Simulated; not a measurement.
NaYSe2 (R-3m) from a database of computed structures was relaxed with 3 functionals in a PAW code, cell and atoms free, the symmetry of the start kept (meshes: PBE 6×6×6, r2SCAN 6×6×6, PBEsol 6×6×6). No spin polarisation and no zero-point or thermal motion.

The PBE result:
```
Na Y Se
1.0
     2.07132    1.19588    7.00246
    -2.07132    1.19588    7.00246
     0.00000   -2.39175    7.00246
Na Y Se
1 1 2
Cartesian
  0.0000 0.0000 0.0000
  0.0000 0.0000 10.5037
  0.0000 0.0000 15.8998
  0.0000 0.0000 5.1076
```

The symmetry is R-3m (No. 166, trigonal); a = 4.143 Å, c = 21.007 Å in the conventional setting, 26.02 Å³ an atom. Na has 6 Se at 3.05 Å; Y has 6 Se at 2.88 Å; Se has 3 Y at 2.88 Å and 3 Na at 3.05 Å.

Task: Order the functionals by the relaxed volume, smallest first.
A. r2SCAN
B. PBEsol
C. PBE

Result: B (24.92 Å³/atom), A (25.61 Å³/atom), C (26.02 Å³/atom).

Task: How does the cell change with r2SCAN?

Result: a = 4.133 Å, c = 20.775 Å; the volume differs by -1.6 % from PBE's. Around Na lie 6 Se at 3.03 Å; around Y lie 6 Se at 2.87 Å; around Se lie 3 Y at 2.87 Å and 3 Na at 3.03 Å.

Task: How does the cell change with PBEsol?

Result: a = 4.087 Å, c = 20.673 Å; the volume differs by -4.2 % from PBE's. Na is surrounded by 6 Se at 3.00 Å; Y is surrounded by 6 Se at 2.85 Å; Se is surrounded by 3 Y at 2.85 Å and 3 Na at 3.00 Å.

Task: Held at the r2SCAN cell, what mean stress does PBE find, and does its sign point to its own minimum?

Result: Yes. PBE +0.60 GPa, and its relaxed volume is +1.6 % from r2SCAN's. Compression counts positive, so a positive stress asks for a larger cell.

Wall-clock times with 4 atoms in the input: PBE band structure, 4 s; PBE relaxation, 5.6 s; PBEsol relaxation, 8.3 s; r2SCAN relaxation, 17 s. They ran on 2 threads of Intel Xeon 6975P-C (Granite Rapids). Launch command: `dft run input.yaml --threads 2 --pin off --max-ram 2211MiB --backend cpu --events-out ev --progress --plain --runs-dir out`. The times give a sense of scale, and aren't a controlled comparison. The hosts were shared, and the program was a development build.
